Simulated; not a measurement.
# LaAl2Ge2 (P-3m1): a single-point run

The task is a single-point run on LaAl2Ge2 (P-3m1). The structure is shown as the input types it.

Method: DFT PBE, scalar-relativistic, plane waves, PAW.

1 further run of the same task is left out (it didn't finish).

## Step 1: The structure to begin with

Symmetry: P-3m1, No. 164, trigonal system. Conventional cell: a = 8.168 Å, b = 8.168 Å, c = 13.306 Å, α = 90.00°, β = 90.00°, γ = 120.00°.

As a file:

```
La Al Ge
1.0
     8.16818    0.00000    0.00000
    -4.08409    7.07386    0.00000
     0.00000    0.00000   13.30648
La Al Ge
1 2 2
Direct
  0.00000 0.00000 0.00000
  0.33333 0.66667 0.63820
  0.66667 0.33333 0.36180
  0.33333 0.66667 0.27007
  0.66667 0.33333 0.72993
```

## Step 2: The run

The input, input.yaml:

```yaml
crystal:
  lattice:
    - [8.16818465, 0.0, 0.0]
    - [-4.08409233, 7.07385541, 0.0]
    - [0.0, 0.0, 13.30648221]
  atoms:
    - { symbol: La, position: [0.0, 0.0, 0.0] }
    - { symbol: Al, position: [0.3333333333333, 0.6666666666667, 0.6382024214] }
    - { symbol: Al, position: [0.6666666666667, 0.3333333333333, 0.3617975786] }
    - { symbol: Ge, position: [0.3333333333333, 0.6666666666667, 0.2700736059] }
    - { symbol: Ge, position: [0.6666666666667, 0.3333333333333, 0.7299263941] }
basis:
  ecutwfc: 420
  ecutrho_ratio: 4
kpoints:
  mp_grid: { grid: [8, 8, 4] }
hamiltonian:
  xc: pbe
scf:
  occupations: { method: gaussian, width: 0.05 }
  max_iter: 75
output:
  forces: true
  stress: true
```

Started as:

```console
$ dft run input.yaml --threads 4 --pin off --max-ram 8192MiB --backend cpu --events-out ev --progress --plain --runs-dir out
```

**Question.** How will this run end, and is anything wrong with its input?

The program finished normally. That alone doesn't make the input a sound one.

A unit slip: numbers in bohr are taken as ångström. The shortest distance in the input is 4.87 Å, between atoms 2 (Al) and 5 (Ge).

Fix: convert the lengths to the unit that the input reads.

One of the runs behind this, the PBE single point (5 atoms in its input), took 72 s of wall time on 4 threads of Intel Xeon at 2.5 GHz (Skylake/Cascade Lake), with a peak memory of 0.68 GiB. The host was shared, so the time is rough. The program was a development build.
